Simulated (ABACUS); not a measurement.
**MnSe under changes of volume**

One of the cells (24.642 Å³/atom); the others are scaled copies at fixed shape and fractional positions:

```
Se Mn
1.0
     0.00000    2.91000    2.91000
     2.91000    0.00000    2.91000
     2.91000    2.91000    0.00000
Se Mn
1 1
Direct
  0.75000 0.75000 0.75000
  0.00000 0.00000 0.00000
```

* Program: ABACUS 3.10.1
* Functional: PBEsol
* Potentials or basis: PseudoDojo NC SR 0.4.1 PBEsol standard
* Cutoff: 1320 eV
* Density cutoff: 5279 eV
* Basis: plane waves
* k mesh: 8 × 8 × 8
* Occupations: fermi-dirac, width 0.05 eV
* Spin: collinear spin, ferromagnetic start
* Starting moments: [0.0, 4.0] μB

| volume (Å³/atom) | energy over the lowest point (meV/atom) | pressure (GPa) | moment (μB per cell) |
| --- | --- | --- | --- |
| 23.164 | 14.57 | 2.9 | 4.76 |
| 23.656 | 6.58 | 2.0 | 4.82 |
| 24.149 | 1.58 | 1.0 | 4.87 |
| 24.642 | 0.00 | 0.0 | 4.89 |
| 25.135 | 1.22 | -0.9 | 4.93 |
| 25.628 | 4.56 | -1.6 | 4.96 |
| 26.121 | ? | ? | ? |

Question: What does the run at 26.121 Å³/atom give?

Answer: Energy over the lowest point 10.30 meV/atom; pressure -2.4 GPa; moment 4.98 μB per cell.

Worked out: A Birch-Murnaghan fit of order 3 (a polynomial in V^(-2/3)) to the other rows has its minimum at 24.69 Å³/atom with B0 = V·E''(V) = 44 GPa and B' = 4.9. It gives 10.26 meV/atom at 26.121 Å³/atom, against the run's 10.30, and -dE/dV = -2.2 GPa, against -2.4. A parabola through the other rows of the moment, of slope 0.03 μB per Å³/atom there, extrapolates to 4.97 μB, against the run's 4.98.

Energies are extrapolated to zero smearing.

Caveats: a cell with one magnetic atom can't hold antiferromagnetic order, which such compounds often take.

Time and hardware: 7 timed runs behind this (PBEsol equation of state; inputs of 2 atoms) took 94 s to 2.5 min of wall time each (median 2.3 min), on 4 MPI ranks of Intel Xeon at 2.5 GHz (Skylake/Cascade Lake). Launch command: `OMP_NUM_THREADS=1 mpirun -np 4 abacus > log`. The hosts were shared, so the times are rough.
